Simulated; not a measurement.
**ScAl under changes of volume**

One of the cells (19.142 Å³/atom); the others are scaled copies at fixed shape and fractional positions:

```
CELL_PARAMETERS angstrom
3.37035 0.00000 0.00000
0.00000 3.37035 0.00000
0.00000 0.00000 3.37035
ATOMIC_POSITIONS crystal
Sc 0.50000 0.50000 0.50000
Al 0.00000 0.00000 0.00000
```

The cell comes from a database or a generator and needn't be the stable form of this composition.

```yaml
Program: an electronic-structure code
Functional: PBE
Potentials_or_basis: all-electron LAPW, scalar-relativistic
Cutoff: 190 eV (chosen from the basis error)
Basis_error_allowed: 0.0005 eV/atom
k_mesh: 8 × 8 × 8
Occupations: fermi-dirac, width 0.05 eV
Spin: no spin polarisation
```

| volume (Å³/atom) | energy over the lowest point (meV/atom) | pressure (GPa) |
| --- | --- | --- |
| 17.994 | 22.74 | 6.1 |
| 18.377 | 10.67 | 4.1 |
| 18.759 | 3.23 | 2.2 |
| 19.142 | 0.00 | 0.6 |
| 19.525 | 0.56 | -0.9 |
| 19.908 | ? | ? |
| 20.291 | 11.62 | -3.5 |

Q: What does the run at 19.908 Å³/atom give?

A: Energy over the lowest point 4.54 meV/atom; pressure -2.3 GPa.

Worked out: A Birch-Murnaghan fit of order 3 (a polynomial in V^(-2/3)) to the other rows has its minimum at 19.27 Å³/atom with B0 = V·E''(V) = 77 GPa and B' = 4.1. It gives 4.54 meV/atom at 19.908 Å³/atom, against the run's 4.54, and -dE/dV = -2.3 GPa, against -2.3.

Energies are extrapolated to zero smearing.

Time and hardware: 7 timed runs behind this (PBE single point; inputs of 2 atoms) took 2.5 to 3 s of wall time each (median 2.7 s), on one thread of Intel Xeon 6975P-C (Granite Rapids). Launch command: `dft run input.yaml --threads 1 --pin off --max-ram 3072MiB --backend cpu --events-out ev --progress --plain --runs-dir out`. The hosts were shared with other jobs. The program was a development build.
